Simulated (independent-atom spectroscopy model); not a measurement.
## Ca₃SnO: X-ray fluorescence

Material: Ca₃SnO, density 3.748 g/cm³ (from a cell in the Crystallography Open Database). Calculated with the Sherman equation for a thick sample under monochromatic light: primary fluorescence only, ideal detector. Only a fixed set of main lines is modelled (Kα, Kβ; from Sc Lℓ, Lη, Lα, Lβ1-4,6,15, Lγ1-3; from Gd Mα and Mβ, which are rough), and Siegbahn partners within 80 eV are merged at their weighted mean. Lines under 1 keV or 0.3 % are left out.

Conditions: 8.048 keV photons, incidence 30°, take-off 60° from the surface.

| energy (keV) | assignment | relative intensity | depth (μm) |
| --- | --- | --- | --- |
| 3.045 | Sn Lℓ | 0.87 | 3.1 |
| 3.272 | Sn Lη | 0.37 | 3.4 |
| 3.443 | Sn Lα1,2 | 27.5 | 3.6 |
| 3.663 | Sn Lβ1 | 14.8 | 3.9 |
| 3.690 | Ca Kα1,2 | 100.0 | 3.9 |
| 3.734 | Sn Lβ3,4 | 6.6 | 4.0 |
| 3.905 | Sn Lβ2,15 | 3.7 | 4.2 |
| 4.013 | Ca Kβ1,3 | 8.8 | 2.8 |
| 4.132 | Sn Lγ1 | 0.88 | 1.9 |
| 4.376 | Sn Lγ2,3 | 0.62 | 1.9 |

The depth is the 1/e sampling depth of each line in this geometry.

No peak is listed for O: its lines are not excited, lie outside the range or fall under the cut.
